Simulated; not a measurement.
EuSi2Pd2:

```
Eu Pd Si
1.0
    -2.11839    2.11839    4.97638
     2.11839   -2.11839    4.97638
     2.11839    2.11839   -4.97638
Eu Pd Si
1 2 2
Direct
  0.00000 0.00000 0.00000
  0.75000 0.25000 0.50000
  0.25000 0.75000 0.50000
  0.37845 0.37845 0.00000
  0.62155 0.62155 0.00000
```

The cell is a database's computed one.

* Program: an electronic-structure code
* Task: single point
* Functional: PBEsol
* Potentials or basis: built-in PAW
* Cutoff: 420 eV (not typed: the program's choice for these potentials)
* k mesh: 9 × 9 × 9
* Occupations: fermi-dirac, width 0.05 eV
* Spin: collinear spin, ferromagnetic start
* Starting moments: [7.0, 0.0, 0.0, 0.0, 0.0] μB

On this cell: pressure -3.8 GPa; largest force 0.066 eV/Å; net moment 6.81 μB per cell; site moments Eu +6.62; Pd +0.01; Si -0.01 μB; band gap on the k mesh none (metal or under the smearing width).

The same run follows on a disturbed copy (atoms moved at random, drawn with an rms of 0.05 Å):

```
Eu Pd Si
1.0
    -2.11839    2.11839    4.97638
     2.11839   -2.11839    4.97638
     2.11839    2.11839   -4.97638
Eu Pd Si
1 2 2
Direct
  0.01075 0.01033 0.02103
  0.74051 0.24791 0.49601
  0.25588 0.74661 0.49843
  0.39081 0.39354 0.01702
  0.62110 0.60757 0.98684
```

Task: What does the disturbed cell give?

Result: The energy (extrapolated to zero smearing) moves by +12.8 meV/atom; pressure -3.9 GPa; largest force 0.670 eV/Å; net moment 6.79 μB per cell; site moments Eu +6.59; Pd +0.01; Si -0.01 μB; band gap on the k mesh none (metal or under the smearing width).

Forces on the atoms (eV/Å):
```
Eu  -0.225 -0.169 -0.021
Pd  -0.303  0.263  0.306
Pd   0.305 -0.075  0.007
Si  -0.310 -0.165 -0.571
Si   0.533  0.146  0.279
```

Stress tensor (GPa, compression positive):
```
-4.37  0.00 -0.90
 0.00 -4.72 -0.37
-0.90 -0.37 -2.76
```

Caveats: spin-orbit coupling is left out, which moves the levels of the heavy elements; without U or exact exchange the f levels are misplaced, which can close gaps and shift moments and volumes; the PAW data sets come from PBE, with cores solved anew for the run's functional, which leaves a small shift of forces and pressure.

Of two timed runs behind this (PBEsol single point; inputs of 5 atoms), the shorter took 32 s of wall time and the longer 4.7 min, on 2 threads of Arm Neoverse V1. Launch command: `dft run input.yaml --threads 2 --pin off --max-ram 5632MiB --backend cpu --events-out ev --progress --plain --runs-dir out`. The hosts were shared with other jobs. The program was a development build.
